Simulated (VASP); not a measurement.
# SiTe2 under changes of volume

One of the cells (27.309 Å³/atom); the others are scaled copies at fixed shape and fractional positions:

```xyz
3
Lattice="3.7392 0.0000 0.0000 -1.8696 3.2382 0.0000 0.0000 0.0000 6.7661" Properties=species:S:1:pos:R:3 pbc="T T T"
Te    1.8696    1.0794    1.6277
Te    0.0000    2.1588    5.1384
Si    0.0000    0.0000    0.0000
```

The cell comes from a database or a generator and needn't be the stable form of this composition.

* Program: VASP 6.6.1
* Functional: PBEsol
* Potentials or basis: VASP PAW PBE potentials, release 64 (Te, Si)
* Cutoff: 520 eV
* k mesh: 8 × 8 × 4
* Occupations: fermi-dirac, width 0.05 eV
* Spin: no spin polarisation

```tsv
volume (Å³/atom)	energy over the lowest point (meV/atom)	pressure (GPa)	largest force (eV/Å)
26.217	?	?	?
26.763	2.17	1.3	0.161
27.309	0.00	0.0	0.003
27.855	2.06	-1.2	0.155
28.402	7.91	-2.2	0.294
```

Problem. What does the run at 26.217 Å³/atom give?

Solution. Energy over the lowest point 9.08 meV/atom; pressure 2.8 GPa; largest force 0.340 eV/Å.

Worked out: A Birch-Murnaghan fit of order 2 (a polynomial in V^(-2/3)) to the other rows has its minimum at 27.31 Å³/atom with B0 = V·E''(V) = 62 GPa at fixed shape and positions, which overstates the stiffness. It gives 8.97 meV/atom at 26.217 Å³/atom, against the run's 9.08, and -dE/dV = 2.7 GPa, against 2.8.

Energies are extrapolated to zero smearing.

Caveats: the PAW data sets were made with another functional, which shifts forces and pressure a little; this functional lacks dispersion, which binds the layers, so the pressure and a relaxed spacing across them are unreliable.

Run times: 4 timed runs behind this (PBEsol equation of state; inputs of 3 atoms) needed 24 to 28 s of wall time each, on one MPI rank of Intel Xeon Platinum 8259CL (Skylake/Cascade Lake). Launch command: `mpirun -np 1 vasp_std > vasp.out`. The hosts were shared, so the times are rough.
